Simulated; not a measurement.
NbTe2:

```xyz
3
Lattice="3.7205 0.0000 0.0000 -1.8602 3.2220 0.0000 0.0000 0.0000 7.1483" Properties=species:S:1:pos:R:3 pbc="T T T"
Te    0.0000    2.1480    1.8183
Te    1.8602    1.0740    5.3300
Nb    0.0000    0.0000    0.0000
```

Measurements of this composition are mostly on another form, of space group No. 12.

- Program: an electronic-structure code
- Task: relaxation of cell and atoms
- Functional: r2SCAN
- Potentials or basis: built-in PAW
- Cutoff: 500 eV (not typed: the program's choice for these potentials)
- k mesh: 8 × 8 × 4
- Occupations: fermi-dirac, width 0.05 eV
- Spin: no spin polarisation
- Hubbard terms: Nb d U = 6 eV

At the start: volume 28.56 Å³/atom.

Problem. Where does the relaxation end?

Solution. It ends after 5 steps and the volume is 31.46 Å³/atom (+10.2 %); space group P-3m1 (No. 164, to 0.05 Å).

Step by step:
```csv
step,energy change (eV),largest force (eV/Å),volume (Å³)
1,0.0000,0.0554,85.69
2,-0.0767,0.0309,95.21
3,-0.0770,0.0456,94.59
4,-0.0773,0.0046,94.39
5,-0.0793,0.0048,94.39
```

Final structure:
```
CELL_PARAMETERS angstrom
3.88947 0.00000 0.00000
-1.94473 3.36838 0.00000
0.00000 0.00000 7.20478
ATOMIC_POSITIONS crystal
Te 0.33333 0.66667 0.24400
Te 0.66667 0.33333 0.75600
Nb 0.00000 0.00000 0.00000
```

Caveat: the plane-wave basis is chosen anew once the cell has moved, so the energies of steps on either side of that aren't comparable; U without spin polarisation on a metal has little footing; the PAW data sets come from PBE, with cores solved anew for the run's functional, which leaves a small shift of forces and pressure; the U is typed as a test and isn't derived for this compound.

Time and hardware: the r2SCAN+U cell relaxation behind this (3 atoms in its input) took 52 s (wall time) on 2 threads of Arm Neoverse V1, with a peak memory of 0.67 GiB. The command was `dft run input.yaml --threads 2 --pin off --max-ram 5632MiB --backend cpu --events-out ev --progress --plain --runs-dir out`. The host was shared with other jobs. The program was a development build.
